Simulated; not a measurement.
# GdNi (Cmcm): a series of runs

Runs on GdNi. Level: PBE. Tasks: single point.

Program: an electronic-structure code. These are calculated values, not measurements. Logs are shortened: lines on timing, memory, paths and dates and some standing lists are left out, and cuts for length are marked.

## 1. The crystal as given

Symmetry: Cmcm, No. 63, orthorhombic system. The conventional cell has a = 3.778 Å, b = 10.365 Å, c = 4.221 Å, α = 90.00°, β = 90.00°, γ = 90.00°. Gd (site symmetry m2m) is surrounded by 7 Ni at 2.90 to 2.99 Å. Around Ni (site symmetry m2m) lie 2 Ni at 2.58 Å and 6 Gd at 2.90 to 2.92 Å.

## 2. Single point, PBE

input.yaml

```yaml
crystal:
  lattice:
    - [1.889, -5.1825, 0.0]
    - [1.889, 5.1825, 0.0]
    - [0.0, 0.0, 4.221]
  atoms:
    - { symbol: Gd, position: [0.14, 0.86, 0.75] }
    - { symbol: Gd, position: [0.86, 0.14, 0.25] }
    - { symbol: Ni, position: [0.428, 0.572, 0.75] }
    - { symbol: Ni, position: [0.572, 0.428, 0.25] }
hamiltonian:
  xc: pbe
  pseudopotentials: { kind: paw }
kpoints:
  mp_grid: { grid: [8, 8, 6] }
scf:
  occupations: { method: fermi_dirac, width: 0.05 }
output:
  forces: true
  stress: true
  eigenvalues: true
```

Potentials or basis: built-in PAW.

The run is started by

```bash
$ dft run input.yaml --threads 2 --pin off --max-ram 5632MiB --backend cpu --events-out ev --progress --plain --runs-dir out
```

Log:

```text
Warning: RAYON_NUM_THREADS=2 ignored (pool sized by the plan → 2); use --threads N
band count auto-derived: 48 (N_el = 72.0; filled up to band 36; 44 by the electrons, moments and atoms)
Engine: dft, aarch64-unknown-linux-gnu
Pseudopotentials: kind: paw
Pseudopotential: Gd, paw, valence charge 18, recommended cutoff 420 eV (normal), Gd.paw
Pseudopotential: Ni, paw, valence charge 18, recommended cutoff 420 eV (normal), Ni.paw
Functional definition: PBE
  parameter kappa = 0.804
  parameter beta = 0.06672455060314922
  exchange = pbe_x(kappa = kappa, mu = beta*pi^2/3)
  correlation = pbe_c(beta = beta)
Crystal: 4 atoms, lattice volume = 82.645 Å³
Basis set: ecut = 420 eV, 1637 PW (Γ), exchange–correlation on 80×80×60 points (8 copies of the dense FFT grid, shifted against one another)
Bands: 48, of which v1, the nominal top of the filled ones, is band 36 counted from 1 (35 counted from 0)
Symmetry: 8 space group operations
Space group: Cmcm (ITA 63), of the structure as read, at distance tolerance 4.4e-5 Å
k-points: 84 of 384
Non-local potential: Gd, projectors of the file, l = 0: 3, l = 1: 2, l = 2: 2, l = 3: 3
Non-local potential: Ni, projectors of the file, l = 0: 3, l = 1: 2, l = 2: 3, l = 3: 1
PAW form: soft (Blöchl's): semilocal exchange-correlation on the pseudo side does not see the compensation charge
PAW one-centre angular grid: Gd, 590 points (default); XC on 64 Gauss nodes
PAW one-centre angular grid: Ni, 590 points (default); XC on 64 Gauss nodes
Initial density: superposition of atomic densities (neutral atoms: chi_scale 0, normalization atom), corrected by the library's trained network
Initial wavefunctions: pseudopotential atomic-orbital guess
Functional: x = pbe(κ = 0.804, μ = 0.2195149727645171), c = pbe(β = 0.06672455060314922)
SCF iter   1: F=—  HF=-30330.534453 eV  |F-HF|=—  |Δ(HF+E_count)|=         —  Δρ=1.35e-2  dr2=1.44e-1  ethr=1.77e-3  ⟨swp⟩=6.0  Hψ=13946  notcnv=0
preconditioner: auto → Kerker (q_TF=auto, 2.666 Å⁻¹)  [metal: Δε(μ)=0.000 eV  Ē_g=6.377 eV  σ=0.050 eV  W_gap=0.00  n_scr=26 (ndim 8)  ℏωp=29.5 eV  f_vac=0.000  D(μ)=89.99/eV (n_scr^D=3896)]
SCF iter   2: F=—  HF=-30330.567632 eV  |F-HF|=—  |Δ(HF+E_count)|=   3.32e-2  Δρ=4.01e-2  dr2=4.06e-1  ethr=1.99e-4  ⟨swp⟩=1.9  Hψ=6302  notcnv=0  defer=3  recentre
SCF iter   3: F=—  HF=-30330.535401 eV  |F-HF|=—  |Δ(HF+E_count)|=   3.22e-2  Δρ=1.57e-2  dr2=1.29e-1  ethr=1.99e-4  ⟨swp⟩=1.3  Hψ=4049  notcnv=0  defer=3
SCF iter   4: F=—  HF=-30330.532748 eV  |F-HF|=—  |Δ(HF+E_count)|=   2.65e-3  Δρ=1.11e-2  dr2=9.02e-2  ethr=1.79e-4  ⟨swp⟩=1.0  Hψ=4016  notcnv=0  defer=3
[... 41 lines left out ...]
SCF iter  46: F=—  HF=-30330.545287 eV  |F-HF|=—  |Δ(HF+E_count)|=   2.65e-7  Δρ=2.87e-5  dr2=1.40e-7  ethr=9.78e-11  ⟨swp⟩=4.0  Hψ=13721  notcnv=0
SCF iter  47: F=—  HF=-30330.545288 eV  |F-HF|=—  |Δ(HF+E_count)|=   2.06e-7  Δρ=6.61e-5  dr2=1.06e-6  ethr=9.78e-11  ⟨swp⟩=2.4  Hψ=6435  notcnv=0  recentre
SCF iter  48: F=—  HF=-30330.545288 eV  |F-HF|=—  |Δ(HF+E_count)|=   3.42e-8  Δρ=6.78e-5  dr2=1.11e-6  ethr=9.78e-11  ⟨swp⟩=2.1  Hψ=6326  notcnv=0
SCF iter  49: F=-30330.545288 eV  HF=-30330.545288 eV  |F-HF|=6.28e-8  |Δ(HF+E_count)|=   9.87e-8  Δρ=1.09e-5  dr2=3.09e-8  ethr=9.78e-11  ⟨swp⟩=3.0  Hψ=14234  notcnv=0
SCF 1 converged in 49 iterations: F = -30330.545288 eV  dr2 = 3.09e-8
SCF converged after 49 iterations
Free energy (F): -30330.545288 eV
Harris-Foulkes:  -30330.545288 eV  (|F-HF|=6.28e-8)
Internal energy: -30329.956365 eV  (E = F + TS)
E sigma→0 (E₀):  -30330.250826 eV
Entropy (-TS):   -0.588923 eV (-147.231 meV/atom)
Fermi energy:    14.201486 eV
--- Per-component energies (eV) ---
  E_band       = -602.329410
  E_kinetic    = 1368.192660
  E_local      = -12574.994444  (includes V_loc(G=0)·N_el)
  E_nonlocal   = 1891.757227
  E_hartree    = 5356.373130
  E_xc         = -628.920617
  E_vxc        = -715.325177  (∫ρ·V_xc dr)
  E_paw        = -16174.110677  (= ΣΔE_a)
  E_vpaw       = -1284.701711  (= ΣTr[D̂ρ^β])
  E_aug_tail   = 0.001012  (compensation charges beyond the density's cutoff)
  E_ewald      = -9568.254655
  E_smearing   = -0.588923  (= −TS)
  E_closure    = 0.000000  (closes the sum)
  Σ components = -30330.545288   (vs F -30330.545288, Δ=0.00e0)
--- Forces (eV/Å), atoms counted from 1 ---
  atom   1  Gd     0.00000000     0.01607197     0.00000000
  atom   2  Gd     0.00000000    -0.01607197     0.00000000
  atom   3  Ni     0.00000000    -0.11002140     0.00000000
  atom   4  Ni     0.00000000     0.11002140     0.00000000
  max |Σ_I F_I| component: 1.39e-17 eV/Å
--- Stress (GPa, compression-positive) ---
       -1.471285       0.000000       0.000000
        0.000000      -2.050591       0.000000
        0.000000       0.000000      -3.067147
  P = ⅓ Tr σ = -2.1963 GPa (-21.963 kbar)
--- Band table (eV; the first three rows and the last of 84) ---
  k-point 0: bands = ["-88.6192", "-88.6125", "-49.0561", "-49.0326", "-49.0127", "-49.0116", "-49.0075", "-49.0057", "-27.7683", "-27.6936", "-6.0997", "-5.9066", "-5.6776", "-5.5662", "-5.5522", "-5.5212", "8.3936", "11.3585", "11.6426", "11.7824", "11.8895", "12.0722", "12.4484", "12.9328", "12.9450", "13.0364", "13.0461", "13.0727", "13.9522", "14.0485", "14.0628", "14.0852", "14.1418", "14.1626", "14.1766", "14.2049", "14.2578", "14.2832", "14.3033", "14.3263", "14.3377", "14.3382", "15.7448", "15.9138", "16.0988", "16.9279", "17.1630", "17.7304"]
  k-point 1: bands = ["-88.6187", "-88.6129", "-49.0552", "-49.0351", "-49.0122", "-49.0107", "-49.0068", "-49.0061", "-27.7624", "-27.6977", "-6.0606", "-5.9159", "-5.6692", "-5.6098", "-5.5727", "-5.5576", "8.7300", "11.4143", "11.5585", "11.8900", "12.1407", "12.1844", "12.4147", "12.6840", "12.9161", "13.0072", "13.1936", "13.2150", "13.9756", "14.0614", "14.0915", "14.0977", "14.1022", "14.1535", "14.1928", "14.2273", "14.2521", "14.2564", "14.2693", "14.3182", "14.3354", "14.3376", "15.2737", "15.9719", "15.9868", "16.5322", "16.7302", "17.4453"]
  k-point 2: bands = ["-88.6175", "-88.6141", "-49.0523", "-49.0410", "-49.0109", "-49.0086", "-49.0074", "-49.0060", "-27.7469", "-27.7096", "-5.9559", "-5.9185", "-5.7377", "-5.6582", "-5.6469", "-5.5911", "9.6424", "11.4122", "11.6234", "12.1240", "12.2094", "12.3056", "12.3957", "12.4083", "12.8720", "13.0557", "13.1875", "13.5772", "13.8289", "14.0362", "14.1006", "14.1240", "14.1298", "14.1606", "14.1622", "14.2075", "14.2357", "14.2518", "14.3026", "14.3318", "14.3335", "14.4349", "14.5063", "15.8948", "15.9428", "16.0666", "16.1475", "16.7232"]
  k-point 83: bands = ["-88.6158", "-88.6158", "-49.0473", "-49.0473", "-49.0092", "-49.0092", "-49.0066", "-49.0066", "-27.7270", "-27.7270", "-6.1433", "-6.1433", "-5.6176", "-5.6176", "-5.5184", "-5.5184", "11.3621", "11.3621", "12.0165", "12.0165", "12.2393", "12.2393", "12.2864", "12.2864", "12.7430", "12.7430", "12.9567", "12.9567", "13.7389", "13.7389", "14.0949", "14.0949", "14.1462", "14.1462", "14.1698", "14.1698", "14.1959", "14.1959", "14.2660", "14.2660", "14.3078", "14.3078", "14.5873", "14.5873", "16.9409", "16.9409", "17.1931", "17.1931"]
```

Run time: 38 s. Hardware: 2 threads of Arm Neoverse V2, shared host; peak memory 0.54 GiB.

What came out:

```
Free energy            : -30330.5453 eV
Pressure               : -2.2 GPa
Largest force          : 0.110 eV/Å
Band gap on the k mesh : none (metal or under the smearing width)
```

Forces on the atoms (eV/Å):
```
Gd   0.000  0.016  0.000
Gd   0.000 -0.016  0.000
Ni   0.000 -0.110  0.000
Ni   0.000  0.110  0.000
```

Levels at points of the mesh, in eV from the Fermi level:
| k point | band 32 | band 33 | band 34 | band 35 | band 36 | band 37 | band 38 | band 39 | band 40 | band 41 |
| --- | --- | --- | --- | --- | --- | --- | --- | --- | --- | --- |
| (0.00, 0.00, 0.00) | -0.12 | -0.06 | -0.04 | -0.02 | 0.00 | 0.06 | 0.08 | 0.10 | 0.12 | 0.14 |
| (0.00, 0.00, -0.50) | -0.11 | -0.04 | -0.04 | 0.00 | 0.00 | 0.01 | 0.01 | 0.11 | 0.11 | 0.13 |
| (0.00, -0.50, 0.00) | -0.12 | -0.12 | -0.05 | -0.04 | -0.02 | 0.00 | 0.00 | 0.03 | 0.03 | 0.12 |
| (0.00, -0.50, -0.50) | -0.11 | -0.07 | -0.07 | -0.05 | -0.05 | 0.01 | 0.01 | 0.06 | 0.06 | 0.07 |
| (-0.50, -0.50, 0.00) | -0.13 | -0.13 | -0.04 | -0.03 | 0.01 | 0.06 | 0.06 | 0.07 | 0.09 | 0.13 |
| (-0.50, -0.50, -0.50) | -0.11 | -0.06 | -0.06 | -0.03 | -0.03 | -0.01 | -0.01 | 0.06 | 0.06 | 0.11 |

Caveat: the run has no spin polarisation; without U or exact exchange the f levels are misplaced, which can close gaps and shift moments and volumes. The run has no spin-orbit coupling, so splittings on Gd are missing.

## 3. Single point, PBE, collinear spin, ferromagnetic start

input.yaml

```yaml
crystal:
  lattice:
    - [1.889, -5.1825, 0.0]
    - [1.889, 5.1825, 0.0]
    - [0.0, 0.0, 4.221]
  atoms:
    - { symbol: Gd, position: [0.14, 0.86, 0.75], spin: 7.0 }
    - { symbol: Gd, position: [0.86, 0.14, 0.25], spin: 7.0 }
    - { symbol: Ni, position: [0.428, 0.572, 0.75], spin: 1.0 }
    - { symbol: Ni, position: [0.572, 0.428, 0.25], spin: 1.0 }
hamiltonian:
  xc: pbe
  pseudopotentials: { kind: paw }
magnetization:
  spin_polarized: true
kpoints:
  mp_grid: { grid: [8, 8, 6] }
scf:
  occupations: { method: fermi_dirac, width: 0.05 }
output:
  forces: true
  stress: true
  eigenvalues: true
```

Potentials or basis: built-in PAW.

The run is started by

```bash
$ dft run input.yaml --threads 2 --pin off --max-ram 5632MiB --backend cpu --events-out ev --progress --plain --runs-dir out
```

It took 44 s on 2 threads of Arm Neoverse V2, shared host; peak memory 0.8 GiB.

The run converged. Its results:

```
Free energy            : -30345.5434 eV
Pressure               : -0.2 GPa
Largest force          : 0.121 eV/Å
Band gap on the k mesh : none (metal or under the smearing width)
Net moment             : 14.44 μB per cell
Absolute moment        : 14.61 μB per cell
Site moments           : Gd +7.00; Ni -0.03 μB
```

Forces on the atoms (eV/Å):
```
Gd   0.000  0.121  0.000
Gd   0.000 -0.121  0.000
Ni   0.000 -0.022  0.000
Ni   0.000  0.022  0.000
```

Stress tensor (GPa, compression positive):
```
 0.05  0.00  0.00
 0.00 -0.19  0.00
 0.00  0.00 -0.35
```

Levels at points of the mesh, in eV from the Fermi level:
Spin up:
```tsv
k point	band 41	band 42	band 43	band 44	band 45	band 46
(0.00, 0.00, 0.00)	-1.23	-1.07	0.82	0.90	0.97	1.82
(0.00, 0.00, -0.50)	-1.11	-1.11	0.30	0.30	0.94	0.94
(0.00, -0.50, 0.00)	-1.11	-1.07	-0.51	-0.38	0.39	0.60
(0.00, -0.50, -0.50)	-1.04	-1.04	0.13	0.13	0.54	0.54
(-0.50, -0.50, 0.00)	-1.28	-1.18	0.30	0.81	0.95	1.98
(-0.50, -0.50, -0.50)	-1.31	-1.31	-0.38	-0.38	1.84	1.84
```
Spin down:
```csv
k point,band 25,band 26,band 27,band 28,band 29,band 30,band 31,band 32,band 33,band 34
"(0.00, 0.00, 0.00)",-1.36,-1.29,-1.23,-1.23,0.54,0.63,0.68,0.76,0.83,0.83
"(0.00, 0.00, -0.50)",-1.35,-1.35,-1.12,-1.12,0.40,0.40,0.74,0.74,0.84,0.84
"(0.00, -0.50, 0.00)",-1.43,-1.20,-1.17,-1.15,-0.27,0.05,0.14,0.51,0.76,0.79
"(0.00, -0.50, -0.50)",-1.33,-1.33,-1.03,-1.03,0.34,0.34,0.60,0.60,0.82,0.82
"(-0.50, -0.50, 0.00)",-1.44,-1.35,-1.32,-1.25,0.48,0.55,0.62,0.75,0.76,0.76
"(-0.50, -0.50, -0.50)",-1.57,-1.57,-1.35,-1.35,-0.33,-0.33,0.77,0.77,0.78,0.78
```

Caveat: spin-orbit coupling is left out, which moves the levels of the heavy elements; without U or exact exchange the f levels are misplaced, which can close gaps and shift moments and volumes.

## 4. Single point, PBE, collinear spin, antiferromagnetic start

input.yaml: that of step 3 with these lines changed.

```diff
@@ -7,5 +7,5 @@
     - { symbol: Gd, position: [0.14, 0.86, 0.75], spin: 7.0 }
-    - { symbol: Gd, position: [0.86, 0.14, 0.25], spin: 7.0 }
+    - { symbol: Gd, position: [0.86, 0.14, 0.25], spin: -7.0 }
     - { symbol: Ni, position: [0.428, 0.572, 0.75], spin: 1.0 }
-    - { symbol: Ni, position: [0.572, 0.428, 0.25], spin: 1.0 }
+    - { symbol: Ni, position: [0.572, 0.428, 0.25], spin: -1.0 }
 hamiltonian:
@@ -23 +23,5 @@
   eigenvalues: true
+  write_density: true
+  write_potential: true
+  elf: true
+  volumetric_format: npy
```

The run is started by

```bash
$ dft run input.yaml --threads 2 --pin off --max-ram 5632MiB --backend cpu --events-out ev --progress --plain --runs-dir out
```

Wall time 91 s (2 threads of Arm Neoverse V2, shared host); peak memory 0.79 GiB.

It converged, with:

```
Free energy            : -30345.5354 eV
Pressure               : -0.2 GPa
Largest force          : 0.138 eV/Å
Band gap on the k mesh : none (metal or under the smearing width)
Net moment             : 0.00 μB per cell
Absolute moment        : 14.29 μB per cell
Site moments           : Gd +6.96, -6.96; Ni -0.01, +0.01 μB
```

Forces in eV/Å, atoms in the order of the input:
```
Gd   0.000  0.138  0.000
Gd   0.000 -0.138  0.000
Ni   0.000  0.001  0.000
Ni   0.000 -0.001  0.000
```

Stress tensor (GPa, compression positive):
```
-0.09  0.00  0.00
 0.00 -0.37  0.00
 0.00  0.00 -0.24
```

Levels at points of the mesh, in eV from the Fermi level:
Spin up:
```
              k point  band 34  band 35  band 36  band 37  band 38  band 39
   (0.00, 0.00, 0.00)    -1.20    -1.13     0.60     0.78     0.80     0.83
  (0.00, 0.00, -0.50)    -1.11    -1.07     0.17     0.69     0.77     0.88
  (0.00, -0.50, 0.00)    -1.12    -1.09    -0.39    -0.14     0.19     0.65
 (0.00, -0.50, -0.50)    -1.03    -1.00     0.12     0.36     0.60     0.71
 (-0.50, -0.50, 0.00)    -1.27    -1.19     0.41     0.69     0.73     0.89
(-0.50, -0.50, -0.50)    -1.34    -1.27    -0.40    -0.25     0.79     0.82
```
Spin down:
| k point | band 32 | band 33 | band 34 | band 35 | band 36 | band 37 | band 38 | band 39 | band 40 | band 41 |
| --- | --- | --- | --- | --- | --- | --- | --- | --- | --- | --- |
| (0.00, 0.00, 0.00) | -1.31 | -1.30 | -1.20 | -1.13 | 0.60 | 0.78 | 0.80 | 0.83 | 0.91 | 0.95 |
| (0.00, 0.00, -0.50) | -1.35 | -1.23 | -1.11 | -1.07 | 0.17 | 0.69 | 0.77 | 0.88 | 0.92 | 0.94 |
| (0.00, -0.50, 0.00) | -1.38 | -1.18 | -1.12 | -1.09 | -0.39 | -0.14 | 0.19 | 0.65 | 0.85 | 0.90 |
| (0.00, -0.50, -0.50) | -1.31 | -1.28 | -1.03 | -1.00 | 0.12 | 0.36 | 0.60 | 0.71 | 0.83 | 0.85 |
| (-0.50, -0.50, 0.00) | -1.41 | -1.32 | -1.27 | -1.19 | 0.41 | 0.69 | 0.73 | 0.89 | 0.91 | 0.92 |
| (-0.50, -0.50, -0.50) | -1.60 | -1.59 | -1.34 | -1.27 | -0.40 | -0.25 | 0.79 | 0.82 | 0.89 | 0.92 |

Caveat: spin-orbit coupling is left out, which moves the levels of the heavy elements; without U or exact exchange the f levels are misplaced, which can close gaps and shift moments and volumes.

## 5. Summary

```tsv
spin	gap on the mesh (eV)	pressure (GPa)	moment (μB)	largest force (eV/Å)
off	none	-2.2	-	0.11
collinear, ferromagnetic start	none	-0.2	14.44	0.12
collinear, antiferromagnetic start	none	-0.2	0.00	0.14
```

Alike in all rows: task single point; level PBE; potentials or basis built-in PAW; cell as given; k mesh 8 × 8 × 6; cutoff (eV) 420; smearing fermi-dirac 0.05 eV.

Every run on the cell as given and a fine mesh finds a metal.

Caveats: without U or exact exchange the f levels are misplaced, which can close gaps and shift moments and volumes; spin-orbit coupling is left out, which moves the levels of the heavy elements (some runs).

Total energies depend on the potentials used, so only differences within one code and one set of settings carry meaning.
